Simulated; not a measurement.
NaCl, DFT, r2SCAN, PAW with the program's default frozen-core files, scalar-relativistic, run on 1 thread of Intel(R) Xeon(R) Platinum 8375C CPU @ 2.90GHz (Ice Lake) on a shared host.

The cell is a database entry far from equilibrium at this level of theory, probably a faulty or high-pressure entry; it serves as a test geometry alone.

Command: `dft run input.yaml --threads 1 --pin off --max-ram 2048MiB --backend cpu --events-out ev --progress --plain --runs-dir out`

```yaml
crystal:
  lattice:
    - [2.86, 0.0, 0.0]
    - [0.0, 2.86, 0.0]
    - [0.0, 0.0, 2.86]
  atoms:
    - { symbol: Na, position: [0.0, 0.0, 0.0] }
    - { symbol: Cl, position: [0.5, 0.5, 0.5] }
kpoints:
  mp_grid: { grid: [9, 9, 9] }
  band_path:
    path:
      - [0.0, 0.0, 0.0]
      - [0.0, 0.5, 0.0]
      - [0.5, 0.5, 0.0]
      - [0.0, 0.0, 0.0]
      - [0.5, 0.5, 0.5]
      - [0.0, 0.5, 0.0]
      - [0.5, 0.5, 0.5]
      - [0.5, 0.5, 0.0]
    npoints: 5
scf:
  occupations: { method: fermi_dirac, width: 0.03 }
hamiltonian:
  xc: r2scan
  pseudopotentials: { kind: paw }
output:
  forces: true
  stress: true
  eigenvalues: true
  efg: { contact_densities: true }
  write_density: true
  write_potential: true
  elf: true
  volumetric_format: npy
```

(1) How large is the problem that the program sets up?

(2) Estimate the wall time.

(3) And the same cell and mesh by full-potential LAPW, asked for forces, stress, eigenvalues and the same band path, on the same hardware?

Results:

(1) 35 irreducible k-points, 619 plane waves at Γ, 12 bands.

(2) 5.5 s of wall time for 6 SCF iterations. Times on shared machines scatter by tens of per cent.

(3) 11 s.
